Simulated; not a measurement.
Crystal: CaCl2.

```
Ca Cl
1.0
     6.40524    0.00000    0.00000
     0.00000    6.40524    0.00000
     0.00000    0.00000    4.18433
Ca Cl
2 4
Direct
  0.00000 0.00000 0.00000
  0.50000 0.50000 0.50000
  0.19680 0.80320 0.50000
  0.30320 0.30320 0.00000
  0.80320 0.19680 0.50000
  0.69680 0.69680 0.00000
```

The cell comes from a database or a generator and needn't be the stable form of this composition.

Base run:

```yaml
Program: an electronic-structure code
Functional: PBEsol
Potentials_or_basis: all-electron LAPW, scalar-relativistic
Cutoff: 172 eV
Density_cutoff: 687 eV
Basis_error_allowed: 0.002 eV/atom
k_mesh: 4 × 4 × 7
Occupations: fermi-dirac, width 0.05 eV
Spin: no spin polarisation
```

Its results: band gap on the k mesh 5.23 eV, direct; pressure -1.1 GPa; largest force 0.054 eV/Å.

Question: After a change of settings the same cell gave: band gap on the k mesh 5.05 eV, direct; pressure -2.8 GPa; largest force 0.081 eV/Å. Which change was it?
A. functional from PBEsol to r2SCAN
B. basis error allowed from 0.002 eV/atom to 0.001 eV/atom
C. functional from PBEsol to LDA

Answer: C.

LDA binds more tightly than PBEsol, so the same cell stands under less pressure.

Not every run made on this cell is shown here.

Wall time of the runs with 6 atoms in the input: PBEsol single point, 13 s; LDA band structure, 23 s; PBEsol band structure, 23 s; r2SCAN band structure, 24 s. They ran on 4 threads of AMD EPYC 7R43 (Zen 3) or Intel Xeon at 2.5 GHz (Skylake/Cascade Lake). Each time covers all that its run computed. The hosts were shared, so the times are rough. The program was a development build.
